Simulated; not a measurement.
# SnS2 (Berndtite-2T) (P-3m1): settings compared

One crystal, SnS2 (Berndtite-2T), is run at these levels: PBE, RPBE+D3(BJ), RPBE+D4, PBEsol; tasks: single point, relaxation of cell and atoms.

All numbers are computed with an electronic-structure code; they aren't measurements. Logs are shortened: lines on timing, memory, paths and dates and some standing lists are left out, and cuts for length are marked.

## (1) The crystal as given

The structure is trigonal, space group P-3m1 (No. 164). The conventional cell has a = 3.639 Å, b = 3.639 Å, c = 5.868 Å, α = 90.00°, β = 90.00°, γ = 120.00°. Sn (site symmetry -3m) is surrounded by 6 S at 2.56 Å. S (site symmetry 3m) has 3 Sn at 2.56 Å as nearest neighbours.

## (2) Single point, PBE

input.yaml reads:

```yaml
crystal:
  lattice:
    - [3.639, 0.0, 0.0]
    - [-1.8195, 3.1514664444, 0.0]
    - [0.0, 0.0, 5.868]
  atoms:
    - { symbol: Sn, position: [0.0, 0.0, 0.0] }
    - { symbol: S, position: [0.6666666667, 0.3333333333, 0.75] }
    - { symbol: S, position: [0.3333333333, 0.6666666667, 0.25] }
hamiltonian:
  xc: pbe
  pseudopotentials: { kind: paw }
kpoints:
  mp_grid: { grid: [8, 8, 5] }
scf:
  occupations: { method: gaussian, width: 0.029 }
output:
  forces: true
  stress: true
  eigenvalues: true
  write_density: true
  write_potential: true
  elf: true
  volumetric_format: npy
```

Potentials or basis: built-in PAW.

Started as:

```console
> dft run input.yaml --threads 2 --pin off --max-ram 5632MiB --backend cpu --events-out ev --progress --plain --runs-dir out
```

What it wrote:

```text
Warning: RAYON_NUM_THREADS=2 ignored (pool sized by the plan → 2); use --threads N
Engine: dft, x86_64-unknown-linux-gnu
Pseudopotentials: kind: paw
Pseudopotential: Sn, paw, valence charge 14, recommended cutoff 420 eV (normal), Sn.paw
Pseudopotential: S, paw, valence charge 6, recommended cutoff 420 eV (normal), S.paw
Functional definition: PBE
  parameter kappa = 0.804
  parameter beta = 0.06672455060314922
  exchange = pbe_x(kappa = kappa, mu = beta*pi^2/3)
  correlation = pbe_c(beta = beta)
Crystal: 3 atoms, lattice volume = 67.295 Å³
Basis set: ecut = 420 eV, 1315 PW (Γ), exchange–correlation on 50×50×80 points (8 copies of the dense FFT grid, shifted against one another)
Bands: 17, of which v1, the nominal top of the filled ones, is band 13 counted from 1 (12 counted from 0)
Symmetry: 12 space group operations
Space group: P-3m1 (ITA 164), of the structure as read, at distance tolerance 4.1e-5 Å
k-points: 40 of 320
Non-local potential: Sn, projectors of the file, l = 0: 2, l = 1: 2, l = 2: 2, l = 3: 2
Non-local potential: S, projectors of the file, l = 0: 2, l = 1: 2, l = 2: 2
PAW form: soft (Blöchl's): semilocal exchange-correlation on the pseudo side does not see the compensation charge
PAW one-centre angular grid: Sn, 590 points (default); XC on 64 Gauss nodes
PAW one-centre angular grid: S, 110 points (default); XC on 64 Gauss nodes
Initial density: superposition of atomic densities (neutral atoms: chi_scale 0, normalization atom), corrected by the library's trained network
Initial wavefunctions: pseudopotential atomic-orbital guess
Functional: x = pbe(κ = 0.804, μ = 0.2195149727645171), c = pbe(β = 0.06672455060314922)
SCF iter   1: F=—  HF=-7829.399547 eV  |F-HF|=—  |Δ(HF+E_count)|=         —  Δρ=1.14e-3  dr2=7.61e-4  ethr=1.77e-3  ⟨swp⟩=6.3  Hψ=4057  notcnv=0
preconditioner: auto → Resta (q_TF=auto, 2.328 Å⁻¹)  ε∞=3.0  [insulator: Δε(μ)=1.462 eV  Ē_g=16.139 eV  σ=0.029 eV  W_gap=1.00  n_scr=22 (ndim 8)  ℏωp=23.1 eV  f_vac=0.022  D(μ)=0.00/eV (n_scr^D=0)  ε∞_Penn≈3.0]
SCF iter   2: F=—  HF=-7829.398783 eV  |F-HF|=—  |Δ(HF+E_count)|=   7.64e-4  Δρ=6.11e-4  dr2=2.61e-4  ethr=2.93e-6  ⟨swp⟩=2.0  Hψ=1520  notcnv=0
SCF iter   3: F=—  HF=-7829.398954 eV  |F-HF|=—  |Δ(HF+E_count)|=   1.71e-4  Δρ=3.72e-4  dr2=6.22e-5  ethr=1.00e-6  ⟨swp⟩=2.0  Hψ=1200  notcnv=0
SCF iter   4: F=—  HF=-7829.399006 eV  |F-HF|=—  |Δ(HF+E_count)|=   5.24e-5  Δρ=1.50e-4  dr2=1.07e-5  ethr=2.39e-7  ⟨swp⟩=2.0  Hψ=946  notcnv=0
SCF iter   5: F=—  HF=-7829.399005 eV  |F-HF|=—  |Δ(HF+E_count)|=   1.48e-6  Δρ=5.77e-5  dr2=3.36e-6  ethr=4.10e-8  ⟨swp⟩=2.0  Hψ=1200  notcnv=0
SCF iter   6: F=—  HF=-7829.399004 eV  |F-HF|=—  |Δ(HF+E_count)|=   1.04e-6  Δρ=2.39e-5  dr2=4.27e-7  ethr=1.29e-8  ⟨swp⟩=2.7  Hψ=1119  notcnv=0
SCF iter   7: F=-7829.399004 eV  HF=-7829.399004 eV  |F-HF|=1.67e-8  |Δ(HF+E_count)|=   1.43e-7  Δρ=5.32e-6  dr2=2.00e-8  ethr=3.85e-10  ⟨swp⟩=9.2  Hψ=4623  notcnv=0
SCF 1 converged in 7 iterations: F = -7829.399004 eV  dr2 = 2.00e-8
SCF converged after 7 iterations
Free energy (F): -7829.399004 eV
Harris-Foulkes:  -7829.399004 eV  (|F-HF|=1.67e-8)
Internal energy: -7829.399004 eV  (E = F + TS)
E sigma→0 (E₀):  -7829.399004 eV
Fermi energy:    7.383012 eV
--- Per-component energies (eV) ---
  E_band       = -116.169210
  E_kinetic    = 401.773136
  E_local      = -1579.590869  (includes V_loc(G=0)·N_el)
  E_nonlocal   = 27.147671
  E_hartree    = 839.560821
  E_xc         = -575.197858
  E_vxc        = -269.424382  (∫ρ·V_xc dr)
  E_paw        = -5343.434004  (= ΣΔE_a)
  E_vpaw       = -375.197775  (= ΣTr[D̂ρ^β])
  E_aug_tail   = 0.000003  (compensation charges beyond the density's cutoff)
  E_ewald      = -1599.657904
  E_smearing   = -0.000000  (= −TS)
  E_closure    = 0.000000  (closes the sum)
  Σ components = -7829.399004   (vs F -7829.399004, Δ=0.00e0)
--- Forces (eV/Å), atoms counted from 1 ---
  atom   1  Sn    -0.00000000    -0.00000000     0.00000000
  atom   2  S      0.00000000    -0.00000000    -0.24833370
  atom   3  S      0.00000000     0.00000000     0.24833370
  max |Σ_I F_I| component: 2.78e-17 eV/Å
--- Stress (GPa, compression-positive) ---
        4.421988       0.000000       0.000000
        0.000000       4.421988       0.000000
        0.000000       0.000000       4.039045
  P = ⅓ Tr σ = 4.2943 GPa (42.943 kbar)
--- Band table (eV; the first three rows and the last of 40) ---
  k-point 0: bands = ["-14.3080", "-14.3080", "-14.2623", "-14.2345", "-14.2345", "-7.2295", "-5.1380", "0.9882", "5.9932", "5.9932", "6.2725", "6.2725", "6.6525", "8.6263", "10.2998", "12.0882", "12.0882"]
  k-point 1: bands = ["-14.3080", "-14.3080", "-14.2622", "-14.2345", "-14.2345", "-7.1756", "-5.2648", "1.3035", "5.9262", "5.9554", "5.9554", "6.3278", "6.3278", "9.1428", "10.3315", "11.9938", "11.9938"]
  k-point 2: bands = ["-14.3080", "-14.3080", "-14.2621", "-14.2345", "-14.2345", "-7.0749", "-5.4758", "1.9481", "4.8940", "5.9113", "5.9113", "6.4008", "6.4008", "9.7020", "10.3772", "11.8500", "11.8500"]
  k-point 39: bands = ["-14.3515", "-14.3111", "-14.2491", "-14.2230", "-14.2068", "-4.8641", "-4.6093", "-0.4497", "2.3529", "2.7189", "3.4474", "6.0352", "6.2868", "9.4823", "12.0841", "12.3015", "13.6597"]
```

rho_z.tsv:

```text
# z_ang	rho[e/angstrom^3]
# format = dft-planar-average/11
# lattice	3.639000000	0.000000000	0.000000000
# lattice	-1.819500000	3.151466444	0.000000000
# lattice	0.000000000	0.000000000	5.868000000
# sites	3
# site	50	0.000000000	0.000000000	0.000000000
# site	16	1.819500000	1.050488815	4.401000000
# site	16	0.000000000	2.100977630	1.467000000
0.000000	1.171280e0
0.146700	1.083918e0
0.293400	8.739311e-1
0.440100	6.499147e-1
0.586800	4.921634e-1
0.733500	4.169930e-1
[... 32 lines left out ...]
5.574600	8.739311e-1
5.721300	1.083918e0
```

It took 3.9 s on 2 threads of Intel Xeon at 2.50GHz (Skylake/Cascade Lake), shared host; peak memory 0.38 GiB.

Results:

```
Free energy            : -7829.3990 eV
Pressure               : 4.3 GPa
Largest force          : 0.248 eV/Å
Band gap on the k mesh : 1.46 eV, indirect (least direct gap 1.95 eV)
```

Forces in eV/Å, atoms in the order of the input:
```
Sn   0.000  0.000  0.000
S    0.000  0.000 -0.248
S    0.000  0.000  0.248
```

Stress tensor (GPa, compression positive):
```
4.42 0.00 0.00
0.00 4.42 0.00
0.00 0.00 4.04
```

Levels at points of the mesh, in eV from the valence-band top:
```csv
k point,band 9,band 10,band 11,band 12,band 13,band 14,band 15,band 16,band 17
"(0.00, 0.00, 0.00)",-0.66,-0.66,-0.38,-0.38,0.00,1.97,3.65,5.44,5.44
"(0.00, -0.50, 0.00)",-4.41,-2.76,-2.58,-1.05,-0.30,1.72,4.47,5.92,6.12
```

Caveat: odd divisions of the mesh miss points on the zone boundary, where band edges often lie, so the gap on the mesh can be too wide; spin-orbit coupling is left out, which moves the levels of the heavy elements; this functional lacks dispersion, which binds the layers, so the pressure and a relaxed spacing across them are unreliable. A k mesh can miss the band edges.

## (3) Single point, PBE

input.yaml, as its differences from that of step 2:

```diff
@@ -15,3 +15,3 @@
 scf:
-  occupations: { method: gaussian, width: 0.029 }
+  occupations: { method: gaussian, width: 0.03 }
 output:
@@ -20,5 +20 @@
   eigenvalues: true
-  write_density: true
-  write_potential: true
-  elf: true
-  volumetric_format: npy
```

Potentials or basis: built-in PAW.

Started as:

```console
> dft run input.yaml --threads 2 --pin off --max-ram 5632MiB --backend cpu --events-out ev --progress --plain --runs-dir out
```

It took 2.7 s on 2 threads of Intel Xeon at 2.50GHz (Skylake/Cascade Lake), shared host; peak memory 0.37 GiB.

It converged, with:

- Free energy: -7829.3990 eV
- Pressure: 4.3 GPa
- Largest force: 0.248 eV/Å
- Band gap on the k mesh: 1.46 eV, indirect (least direct gap 1.95 eV)

Forces on the atoms (eV/Å):
```
Sn   0.000  0.000  0.000
S    0.000  0.000 -0.248
S    0.000  0.000  0.248
```

Stress tensor (GPa, compression positive):
```
4.42 0.00 0.00
0.00 4.42 0.00
0.00 0.00 4.04
```

Levels at points of the mesh, in eV from the valence-band top:
```tsv
k point	band 11	band 12	band 13	band 14	band 15	band 16
(0.00, 0.00, 0.00)	-0.38	-0.38	0.00	1.97	3.65	5.44
(0.00, -0.50, 0.00)	-2.58	-1.05	-0.30	1.72	4.47	5.92
```

Caveat: odd divisions of the mesh miss points on the zone boundary, where band edges often lie, so the gap on the mesh can be too wide; spin-orbit coupling is left out, which moves the levels of the heavy elements; this functional lacks dispersion, which binds the layers, so the pressure and a relaxed spacing across them are unreliable. A k mesh can miss the band edges.

## (4) Relaxation of cell and atoms, RPBE+D3(BJ)

input.yaml, as its differences from that of step 3:

```diff
@@ -10,4 +10,5 @@
 hamiltonian:
-  xc: pbe
+  xc: rpbe
   pseudopotentials: { kind: paw }
+  dispersion: d3bj
 kpoints:
@@ -15,3 +16,3 @@
 scf:
-  occupations: { method: gaussian, width: 0.03 }
+  occupations: { method: fermi_dirac, width: 0.05 }
 output:
@@ -19,2 +20,9 @@
   stress: true
-  eigenvalues: true
+  write_density: true
+  write_potential: true
+  elf: true
+  volumetric_format: npy
+relax:
+  f_tol: 0.01
+  max_steps: 40
+  cell: { stress_tol: 0.05 }
```

Started as:

```console
> dft run input.yaml --threads 2 --pin off --max-ram 5632MiB --backend cpu --events-out ev --progress --plain --runs-dir out
```

It took 19 s on 2 threads of Intel Xeon at 2.50GHz (Skylake/Cascade Lake), shared host; peak memory 0.41 GiB.

Results (log left out):

- Free energy: -7849.2464 eV
- Relaxed volume: 19.21 Å³/atom
- Relaxed cell: a = 3.505 Å, b = 3.505 Å, c = 5.418 Å, α = 90.00°, β = 90.00°, γ = 120.00°
- Space group after relaxing (to 0.05 Å): P-3m1 (No. 164)
- Energy gained by relaxing: 53.1 meV/atom
- Ionic steps: 7
- Pressure after relaxing: 0.0 GPa
- Band gap on the k mesh: 1.25 eV, indirect (least direct gap 2.25 eV)

Forces in eV/Å, atoms in the order of the input:
```
Sn   0.000  0.000  0.000
S    0.000  0.000 -0.002
S    0.000  0.000  0.002
```

The path:
```csv
step,energy change (eV),largest force (eV/Å),volume (Å³)
1,0.0000,0.1984,67.30
2,-0.1309,0.0838,59.63
3,-0.1557,0.0038,58.70
4,-0.1596,0.0253,56.62
5,-0.1618,0.0011,57.81
6,-0.1620,0.0007,57.64
7,-0.1593,0.0022,57.64
```

Final structure:
```cif
data_structure
_symmetry_space_group_name_H-M 'P 1'
_symmetry_Int_Tables_number 1
_cell_length_a 3.5049
_cell_length_b 3.5049
_cell_length_c 5.4183
_cell_angle_alpha 90.000
_cell_angle_beta 90.000
_cell_angle_gamma 120.000
_cell_volume 57.64
loop_
_atom_site_label
_atom_site_type_symbol
_atom_site_fract_x
_atom_site_fract_y
_atom_site_fract_z
_atom_site_occupancy
Sn1 Sn 0.00000 0.00000 0.00000 1
S1 S 0.66667 0.33333 0.72474 1
S2 S 0.33333 0.66667 0.27526 1
```

Levels at points of the mesh, in eV from the valence-band top:
```csv
k point,band 11,band 12,band 13,band 14,band 15,band 16
"(0.00, 0.00, 0.00)",-0.78,-0.78,-0.02,2.31,3.61,5.60
"(0.00, -0.50, 0.00)",-3.15,-2.15,-0.49,1.93,4.23,5.06
```

Caveat: odd divisions of the mesh miss points on the zone boundary, where band edges often lie, so the gap on the mesh can be too wide; the plane-wave basis is chosen anew once the cell has moved, so the energies of steps on either side of that aren't comparable; spin-orbit coupling is left out, which moves the levels of the heavy elements; the volume moved by -14 % from the deposited cell, more than functionals usually miss; the PAW data sets come from PBE, with cores solved anew for the run's functional, which leaves a small shift of forces and pressure. A k mesh can miss the band edges.

## (5) Relaxation of cell and atoms, RPBE+D4

input.yaml, as its differences from that of step 4:

```diff
@@ -12,3 +12,3 @@
   pseudopotentials: { kind: paw }
-  dispersion: d3bj
+  dispersion: d4
 kpoints:
```

Started as:

```console
> dft run input.yaml --threads 2 --pin off --max-ram 5632MiB --backend cpu --events-out ev --progress --plain --runs-dir out
```

Wall time 19 s (2 threads of Intel Xeon at 2.50GHz (Skylake/Cascade Lake), shared host); peak memory 0.4 GiB.

The run converged. Its results:

* Free energy: -7846.9688 eV
* Relaxed volume: 21.71 Å³/atom
* Relaxed cell: a = 3.653 Å, b = 3.653 Å, c = 5.635 Å, α = 90.00°, β = 90.00°, γ = 120.00°
* Space group after relaxing (to 0.05 Å): P-3m1 (No. 164)
* Energy gained by relaxing: 5.3 meV/atom
* Ionic steps: 6
* Pressure after relaxing: 0.0 GPa
* Band gap on the k mesh: 1.30 eV, indirect (least direct gap 1.72 eV)

Step by step:
| step | energy change (eV) | largest force (eV/Å) | volume (Å³) |
| --- | --- | --- | --- |
| 1 | 0.0000 | 0.2713 | 67.30 |
| 2 | -0.0116 | 0.0170 | 66.57 |
| 3 | -0.0158 | 0.0379 | 65.41 |
| 4 | -0.0165 | 0.0170 | 65.04 |
| 5 | -0.0165 | 0.0006 | 65.13 |
| 6 | -0.0159 | 0.0008 | 65.13 |

Final structure:
```
Sn S
1.0
     3.65335    0.00000    0.00000
    -1.82667    3.16389    0.00000
     0.00000    0.00000    5.63475
Sn S
1 2
Direct
  0.00000 0.00000 0.00000
  0.66667 0.33333 0.73746
  0.33333 0.66667 0.26254
```

Levels at points of the mesh, in eV from the valence-band top:
```
            k point  band 10  band 11  band 12  band 13  band 14  band 15  band 16  band 17
 (0.00, 0.00, 0.00)    -0.88    -0.71    -0.71     0.00     1.72     3.46     5.27     5.27
(0.00, -0.50, 0.00)    -3.17    -2.84    -1.47    -0.48     1.65     4.28     5.60     5.69
```

Caveat: odd divisions of the mesh miss points on the zone boundary, where band edges often lie, so the gap on the mesh can be too wide; the plane-wave basis is chosen anew once the cell has moved, so the energies of steps on either side of that aren't comparable; spin-orbit coupling is left out, which moves the levels of the heavy elements; the PAW data sets come from PBE, with cores solved anew for the run's functional, which leaves a small shift of forces and pressure.

## (6) Relaxation of cell and atoms, PBEsol

input.yaml, as its differences from that of step 5:

```diff
@@ -10,5 +10,4 @@
 hamiltonian:
-  xc: rpbe
+  xc: pbesol
   pseudopotentials: { kind: paw }
-  dispersion: d4
 kpoints:
@@ -20,6 +19,2 @@
   stress: true
-  write_density: true
-  write_potential: true
-  elf: true
-  volumetric_format: npy
 relax:
```

Potentials or basis: built-in PAW.

Started as:

```console
> dft run input.yaml --threads 2 --pin off --max-ram 5632MiB --backend cpu --events-out ev --progress --plain --runs-dir out
```

Wall time 16 s (2 threads of Intel Xeon at 2.50GHz (Skylake/Cascade Lake), shared host); peak memory 0.39 GiB.

Results (log left out):

- Free energy: -7720.8323 eV
- Relaxed volume: 23.33 Å³/atom
- Relaxed cell: a = 3.651 Å, b = 3.651 Å, c = 6.061 Å, α = 90.00°, β = 90.00°, γ = 120.00°
- Space group after relaxing (to 0.05 Å): P-3m1 (No. 164)
- Energy gained by relaxing: 2.0 meV/atom
- Ionic steps: 7
- Pressure after relaxing: 0.0 GPa
- Band gap on the k mesh: 1.45 eV

Step by step:
```tsv
step	energy change (eV)	largest force (eV/Å)	volume (Å³)
1	0.0000	0.0993	67.30
2	-0.0035	0.0132	69.32
3	-0.0046	0.0360	69.14
4	-0.0050	0.0012	69.45
5	-0.0051	0.0038	69.83
6	-0.0051	0.0007	69.98
7	-0.0059	0.0001	69.98
```

Final structure:
```
Sn S
1.0
     3.65134    0.00000    0.00000
    -1.82567    3.16215    0.00000
     0.00000    0.00000    6.06074
Sn S
1 2
Direct
  0.00000 0.00000 0.00000
  0.66667 0.33333 0.75684
  0.33333 0.66667 0.24316
```

Caveat: odd divisions of the mesh miss points on the zone boundary, where band edges often lie, so the gap on the mesh can be too wide; the plane-wave basis is chosen anew once the cell has moved, so the energies of steps on either side of that aren't comparable; spin-orbit coupling is left out, which moves the levels of the heavy elements; this functional lacks dispersion, which binds the layers, so the pressure and a relaxed spacing across them are unreliable; the PAW data sets come from PBE, with cores solved anew for the run's functional, which leaves a small shift of forces and pressure.

## (7) Summary

```csv
task,level,cell,smearing,gap on the mesh (eV),pressure (GPa),relaxed volume (Å³/atom),largest force (eV/Å)
single point,PBE,as given,gaussian 0.029 eV,1.46,4.3,-,0.25
single point,PBE,as given,gaussian 0.03 eV,1.46,4.3,-,0.25
relaxation of cell and atoms,RPBE+D3(BJ),relaxed,fermi-dirac 0.05 eV,1.25,0.0,19.21,-
relaxation of cell and atoms,RPBE+D4,relaxed,fermi-dirac 0.05 eV,1.30,0.0,21.71,-
relaxation of cell and atoms,PBEsol,relaxed,fermi-dirac 0.05 eV,1.45,0.0,23.33,-
```

Alike in all rows: potentials or basis built-in PAW; no spin polarisation; k mesh 8 × 8 × 5; cutoff (eV) 420.

Caveats: odd divisions of the mesh miss points on the zone boundary, where band edges often lie, so the gap on the mesh can be too wide; spin-orbit coupling is left out, which moves the levels of the heavy elements; this functional lacks dispersion, which binds the layers, so the pressure and a relaxed spacing across them are unreliable (some runs); the plane-wave basis is chosen anew once the cell has moved, so the energies of steps on either side of that aren't comparable (some runs); the PAW data sets come from PBE, with cores solved anew for the run's functional, which leaves a small shift of forces and pressure (some runs); the volume moved by -14 % from the deposited cell, more than functionals usually miss (some runs).

Absolute energies hang on the potentials; compare differences alone.
